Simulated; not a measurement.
## LiHg: pressure against volume scale

All results are calculated. Periodic Kohn-Sham DFT of a crystal at fixed atoms, scaled to volume_scale times the given cell; pressure positive in compression, energy less spherical unpolarised free atoms, largest_vzz the field gradient of largest size among the nuclei.

The cell before it is scaled or strained (space group Pm-3m, No. 221):
```
LiHg
1.0
      3.2870     0.0000     0.0000
      0.0000     3.2870     0.0000
      0.0000     0.0000     3.2870
Li Hg
1 1
Direct
  0.00000 0.00000 0.00000
  0.50000 0.50000 0.50000
```

Settings of every row: method all-electron PAW; functional PBEsol; relativity scalar; k mesh 12x12x12; filling fermi-dirac; smearing width 0.05 eV; nucleus gaussian.

Atom start moment: 0 on all atoms.

Limits: no spin-orbit coupling on heavy atoms.

| row | volume scale | V (Å³/atom) | pressure (GPa) |
| --- | --- | --- | --- |
| 1 | 0.94 | 16.692 | 1.522 |
| 2 | 0.96 | 17.047 | 0.563 |
| 3 | 0.98 | 17.402 | -0.281 |
| 4 | 0.99 | 17.579 | ? |
| 5 | 1 | 17.757 | -1.025 |
| 6 | 1.01 | 17.935 | -1.362 |
| 7 | 1.02 | 18.112 | -1.679 |
| 8 | 1.04 | 18.467 | -2.25 |
| 9 | 1.06 | 18.822 | -2.734 |

Question: what pressure should row 4 give?

Worked fit of pressure. Take u = (V_r/V)^(2/3) − 1 with V_r = 17.846 Å³ an atom, which is twice the finite (Eulerian) strain; such expansions in the strain, on which the Birch-Murnaghan equation of state is built, carry the rest volume and the bulk modulus. The shown rows have u = 0.04557, 0.03101, 0.01694, 0.00334, -0.00331, -0.00982, -0.02255, -0.03488. Least squares give pressure = −1.1981 + 50.845 × u + 193.75 × u² GPa; a straight line predicts inner rows, each left out in turn, worse (root mean square 0.099 against 0.0028 GPa). The rows lie off it by 0.001, -0.002, 0.000, 0.001, 0.002, 0.000, -0.004, 0.002. The pressure vanishes at u = 0.0218, or V = 17.28 Å³ an atom, and there the bulk modulus at fixed shape and fractions is B = −V dP/dV = (2/3)(1 + u) dP/du = 40.4 GPa. The withheld row has u = 0.0101, so the fit gives −1.1981 + 50.845 × (0.0101) + 193.75 × (0.0101)² = -0.665 GPa.

The calculation gave -0.665 GPa. The fit meets it to the printed digit.

Run times: 9 timed runs behind this (inputs of 2 atoms) took 3.2 to 6.2 s of wall time each (median 3.9 s), on one thread of Intel Xeon 6975P-C (Granite Rapids). Launch command: `dft run input.yaml --threads 1 --pin off --max-ram 3072MiB --backend cpu --events-out ev --progress --plain --runs-dir out`. The hosts were shared, and the program was a development build.
